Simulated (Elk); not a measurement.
# Where the states of K lie

```yaml
crystal:
  lattice:
    - [4.31044, 0.00000, 0.00000]
    - [0.00000, 4.31044, 0.00000]
    - [0.00000, 0.00000, 4.31044]
  atoms:
    - { symbol: K, position: [0.00000, 0.00000, 0.00000] }
```

Structure from Materials Project entry mp-998881 (possibly hypothetical), not relaxed further.

Level of theory: DFT, PBE, all-electron APW+lo, Dirac cores, scalar-relativistic bands (Elk 11.2.3 with local patches).

Numerical set-up: a Γ-centred 8×8×8 k mesh, Fermi–Dirac smearing of 0.0544 eV, R·Kmax = 8 on the mean sphere radius, lmax = 10, no spin polarisation; local orbitals for empty d or f shells were added to the species files; no run of a second program bears this one out, and levels, gaps and moments can depend on Elk's basis and start.

(1) Which of the resolved shells contributes most within 0.3 eV of the Fermi level?

(2) Tabulate the density of states.

Answers

(1) K s, with 3 % of all states there; K p follows with 2 %.

(2) States per eV and cell, averaged over 0.4 eV, from -2.1 to 3.9 eV, with energies (bin centres) from the Fermi level; empty bins are left out. The partial columns, the largest 4 alone, are parts inside the muffin-tin spheres by angular momentum, or the part between the spheres (interstitial), summed over atoms of an element.
```csv
E (eV),total,interstitial,K d,K p,K s
-2.0,0.11,0.10,0.00,0.00,0.01
-1.6,0.30,0.28,0.00,0.00,0.01
-1.2,0.44,0.42,0.00,0.01,0.02
-0.8,0.57,0.53,0.00,0.01,0.02
-0.4,0.70,0.65,0.01,0.01,0.03
0.0,0.81,0.76,0.01,0.02,0.03
0.4,0.96,0.89,0.02,0.03,0.02
0.7,1.12,1.04,0.04,0.03,0.02
1.1,1.15,1.05,0.06,0.03,0.02
1.5,1.35,1.21,0.08,0.03,0.03
1.9,1.50,1.31,0.12,0.04,0.03
2.3,1.96,1.69,0.20,0.05,0.01
2.7,2.33,1.93,0.34,0.05,0.01
3.1,2.16,1.68,0.43,0.04,0.01
3.4,1.89,1.43,0.41,0.03,0.02
3.8,1.75,1.29,0.41,0.03,0.02
```

Timing: the Elk run behind this needed 27 s (wall time) on one thread of Intel Xeon Platinum 8488C (Sapphire Rapids). Command: `OMP_NUM_THREADS=1 elk`. The host was shared with other jobs, which can slow a run.
